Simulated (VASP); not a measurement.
Crystal: TiTeSe.

```
CELL_PARAMETERS angstrom
3.68513 0.00000 0.00000
-1.84256 3.19141 0.00000
0.00000 0.00000 6.63475
ATOMIC_POSITIONS crystal
Te 0.66667 0.33333 0.25167
Se 0.33333 0.66667 0.76962
Ti 0.00000 0.00000 0.97872
```

The cell comes from a database or a generator and needn't be the stable form of this composition.

```yaml
Program: VASP 6.6.1
Task: single point
Functional: PBE
Potentials_or_basis: VASP PAW PBE potentials, release 64 (Te, Se, Ti_sv)
Cutoff: 520 eV
k_mesh: 8 × 8 × 4
Occupations: fermi-dirac, width 0.05 eV
Spin: no spin polarisation
```

On this cell: pressure 0.5 GPa; largest force 0.199 eV/Å; band gap on the k mesh none (metal or under the smearing width).

The same run follows on a disturbed copy (atoms moved at random, drawn with an rms of 0.05 Å):

```
Te Se Ti
1.0
     3.68513    0.00000    0.00000
    -1.84256    3.19141    0.00000
     0.00000    0.00000    6.63475
Te Se Ti
1 1 1
Direct
  0.67462 0.33907 0.24812
  0.32357 0.64340 0.76256
  0.01716 0.99955 0.98242
```

What does the disturbed cell give?

The energy (extrapolated to zero smearing) moves by +13.3 meV/atom; pressure 0.2 GPa; largest force 0.770 eV/Å; band gap on the k mesh none (metal or under the smearing width).

Forces in eV/Å, atoms in the order of the input:
```
Te   0.065 -0.158  0.497
Se   0.118  0.295  0.239
Ti  -0.183 -0.136 -0.735
```

Stress tensor (GPa, compression positive):
```
-0.76 -0.03 -0.10
-0.03  0.11 -1.39
-0.10 -1.39  1.32
```

Caveats: this functional lacks dispersion, which binds the layers, so the pressure and a relaxed spacing across them are unreliable (some runs).

Run times: of two timed runs behind this (PBE single point; inputs of 3 atoms), the shorter took 54 s of wall time and the longer 2.6 min, on one MPI rank of Intel Xeon Platinum 8488C (Sapphire Rapids). Launch command: `mpirun -np 1 vasp_std > vasp.out`. The hosts were shared with other jobs.
